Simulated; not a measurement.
**CaGaSiH: one contact scaled**

The task here is to estimate one member of a computed series from the others.

Computed with an electronic-structure code (DFT, PBE, PAW with the program's default frozen-core files, scalar-relativistic, unless a step's input says otherwise).

## The starting structure

It takes space group P3m1 (No. 156, trigonal). Conventional cell: a = 4.091 Å, b = 4.091 Å, c = 4.763 Å, α = 90.00°, β = 90.00°, γ = 120.00°. Around Ca (site symmetry 3m) lie 3 H at 2.39 Å. Ga (site symmetry 3m) has 1 H at 1.75 Å and 3 Si at 2.43 Å as nearest neighbours. Si (site symmetry 3m) is surrounded by 3 Ga at 2.43 Å. H (site symmetry 3m) has 1 Ga at 1.75 Å and 3 Ca at 2.39 Å as nearest neighbours.

Coordinates:

```
CELL_PARAMETERS angstrom
4.09110 0.00000 0.00000
-2.04555 3.54300 0.00000
0.00000 0.00000 4.76280
ATOMIC_POSITIONS crystal
Ca 0.33333 0.66667 0.00000
Ga 0.00000 0.00000 0.55680
Si 0.66667 0.33333 0.43370
H 0.00000 0.00000 0.92500
```

Atoms are numbered in the order of the input: Ca1, Ga2, Si3, H4.

Set-up of the first run:

File input.yaml:

```yaml
crystal:
  lattice:
    - [4.0911, 0.0, 0.0]
    - [-2.04555, 3.5429965294, 0.0]
    - [0.0, 0.0, 4.7628]
  atoms:
    - { symbol: Ca, position: [0.3333333333, 0.6666666667, 0.0] }
    - { symbol: Ga, position: [0.0, 0.0, 0.5568] }
    - { symbol: Si, position: [0.6666666667, 0.3333333333, 0.4337] }
    - { symbol: H, position: [0.0, 0.0, 0.925] }
kpoints:
  mp_grid: { grid: [6, 6, 4] }
scf:
  occupations: { method: fermi_dirac, width: 0.03 }
hamiltonian:
  xc: pbe
  pseudopotentials: { kind: paw }
output:
  forces: true
  stress: true
  eigenvalues: true
  efg: { contact_densities: true }
  populations: true
  write_density: true
  write_potential: true
  elf: true
  volumetric_format: npy
```

Launch:

```sh
dft run input.yaml --threads 1 --pin off --max-ram 3072MiB --backend cpu --events-out ev --progress --plain --runs-dir out
```

Among the steps run: Shortest bond scaled by 1, PAW; Shortest bond scaled by 1.12, PAW; Shortest bond scaled by 0.75, PAW; Shortest bond scaled by 0.7, PAW; Shortest bond scaled by 0.62, PAW; Shortest bond scaled by 0.62, PAW (cutoff 800 eV).

One of the session's tables, all rows but one given; the rest of the session is left out.

| method | length (Å) | F from the given length (eV/cell) | force along the bond (eV/Å) | pressure (GPa) | gap on the k mesh (eV) | largest force (eV/Å) |
| --- | --- | --- | --- | --- | --- | --- |
| PAW | 1.087 | 4.042 | 21.218 | 15.99 | 0.44 | 21.749 |
| PAW | 1.228 | 1.856 | 10.959 | 8.91 | 0.43 | 11.353 |
| PAW | 1.315 | 1.076 | 7.079 | 5.97 | 0.42 | 7.391 |
| PAW | 1.754 | ? | ? | ? | ? | ? |
| PAW | 1.964 | 0.062 | -0.489 | -0.28 | none | 0.563 |
| PAW (cutoff 800 eV) | 1.087 | – | 21.137 | 15.92 | 0.44 | 21.669 |

Estimate the missing values for PAW, 1.754.

The run gave: F from the given length (eV/cell): 0.000; force along the bond (eV/Å): 0.033; pressure (GPa): 0.10; gap on the k mesh (eV): 0.26; largest force (eV/Å): 0.036.

Run times: 6 timed runs behind this (inputs of 4 atoms) needed 4.1 to 5.1 s of wall time each (median 4.5 s), on one thread of Intel Xeon Platinum 8488C (Sapphire Rapids). The hosts were shared, and the program was a development build.
